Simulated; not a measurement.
Crystal: Mo2C.

```
CELL_PARAMETERS angstrom
3.05605 0.00000 0.00000
-1.52802 2.64662 0.00000
0.00000 0.00000 4.63896
ATOMIC_POSITIONS crystal
Mo 0.66667 0.33333 0.75023
Mo 0.33333 0.66667 0.24977
C 0.00000 0.00000 0.50000
```

The cell comes from a database or a generator and needn't be the stable form of this composition.

Base run:

```yaml
Program: an electronic-structure code
Functional: r2SCAN
Potentials_or_basis: all-electron LAPW, scalar-relativistic
Cutoff: 303 eV (chosen from the basis error)
Basis_error_allowed: 0.002 eV/atom
k_mesh: 10 × 10 × 6
Occupations: fermi-dirac, width 0.05 eV
Spin: no spin polarisation
```

Its results: pressure -0.3 GPa; largest force 0.052 eV/Å.

**Question.** The run is repeated on the same cell with these changes: functional from r2SCAN to PBEsol. What comes out?

**Answer.** Pressure -5.8 GPa; largest force 0.124 eV/Å.

Wall times with 3 atoms in the input: PBEsol band structure, 18 s; r2SCAN band structure, 20 s. They ran on 2 threads of Arm Neoverse V2. The times give a sense of scale, and aren't a controlled comparison. The hosts were shared, and the program was a development build.
